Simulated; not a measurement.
Computed with an electronic-structure code, DFT PBE, scalar-relativistic, plane waves, PAW. All cells share a 420 eV cutoff and Γ-centred k meshes spaced at most about 0.3 Å⁻¹ (about 0.25 or finer for metals, 2π included). No spin polarisation.

Temperature and zero-point effects are left out.

Question: Order these relaxed structures of Ag₃O by energy, lowest first, with the energy over the lowest of them.
A.

```cif
data_structure
_symmetry_space_group_name_H-M 'P-6m2'
_symmetry_Int_Tables_number 187
_cell_length_a 3.0499
_cell_length_b 3.0499
_cell_length_c 7.6835
_cell_angle_alpha 90.000
_cell_angle_beta 90.000
_cell_angle_gamma 120.000
_cell_volume 61.89
loop_
_atom_site_label
_atom_site_type_symbol
_atom_site_symmetry_multiplicity
_atom_site_Wyckoff_symbol
_atom_site_fract_x
_atom_site_fract_y
_atom_site_fract_z
_atom_site_occupancy
Ag1 Ag 2 i 0.66667 0.33333 0.70120 1
Ag2 Ag 1 a 0.00000 0.00000 0.00000 1
O1 O 1 b 0.00000 0.00000 0.50000 1
```

B.

```cif
data_structure
_symmetry_space_group_name_H-M 'Fm-3m'
_symmetry_Int_Tables_number 225
_cell_length_a 6.3090
_cell_length_b 6.3090
_cell_length_c 6.3090
_cell_angle_alpha 90.000
_cell_angle_beta 90.000
_cell_angle_gamma 90.000
_cell_volume 251.12
loop_
_atom_site_label
_atom_site_type_symbol
_atom_site_symmetry_multiplicity
_atom_site_Wyckoff_symbol
_atom_site_fract_x
_atom_site_fract_y
_atom_site_fract_z
_atom_site_occupancy
Ag1 Ag 8 c 0.25000 0.25000 0.75000 1
Ag2 Ag 4 a 0.00000 0.00000 0.00000 1
O1 O 4 b 0.50000 0.00000 0.00000 1
```

C.

```cif
data_structure
_symmetry_space_group_name_H-M 'P-31m'
_symmetry_Int_Tables_number 162
_cell_length_a 5.3742
_cell_length_b 5.3742
_cell_length_c 5.0462
_cell_angle_alpha 90.000
_cell_angle_beta 90.000
_cell_angle_gamma 120.000
_cell_volume 126.22
loop_
_atom_site_label
_atom_site_type_symbol
_atom_site_symmetry_multiplicity
_atom_site_Wyckoff_symbol
_atom_site_fract_x
_atom_site_fract_y
_atom_site_fract_z
_atom_site_occupancy
Ag1 Ag 6 k 0.31234 0.00000 0.21987 1
O1 O 2 d 0.33333 0.66667 0.50000 1
```

D.

```cif
data_structure
_symmetry_space_group_name_H-M 'P4/mmm'
_symmetry_Int_Tables_number 123
_cell_length_a 4.3790
_cell_length_b 4.3790
_cell_length_c 3.6563
_cell_angle_alpha 90.000
_cell_angle_beta 90.000
_cell_angle_gamma 90.000
_cell_volume 70.11
loop_
_atom_site_label
_atom_site_type_symbol
_atom_site_symmetry_multiplicity
_atom_site_Wyckoff_symbol
_atom_site_fract_x
_atom_site_fract_y
_atom_site_fract_z
_atom_site_occupancy
Ag1 Ag 2 e 0.00000 0.50000 0.50000 1
Ag2 Ag 1 a 0.00000 0.00000 0.00000 1
O1 O 1 d 0.50000 0.50000 0.50000 1
```

Answer: C (0 meV/atom), A (127 meV/atom), D (164 meV/atom), B (304 meV/atom). Forms: C P-31m; A P-6m2; D P4/mmm; B BiF3 (D0_3) type, Fm-3m. Counting Ag atoms around O (those within 1.25 times the shortest such distance or 1.15 times the sum of covalent radii; a plus sign parts nearer from farther groups; the shortest distance is added where it is long for a bond): C has O 6; A has O 6; D has O 4; B has O 8+6 from 2.7 Å. Origin: A, B and D, invented; C, reached from a cell as deposited in COD.

In P-6m2, P4/mmm, Fm-3m an odd number of electrons in the primitive cell allows no gap without spin; a larger cell or a magnetic state could open one. A magnetic state wasn't ruled out in cells without spin, among them P-31m, P-6m2, P4/mmm, Fm-3m. Cells relaxed within their symmetry can be saddle points. Some candidate types were left out of the draw beforehand, so a known form may be missing.
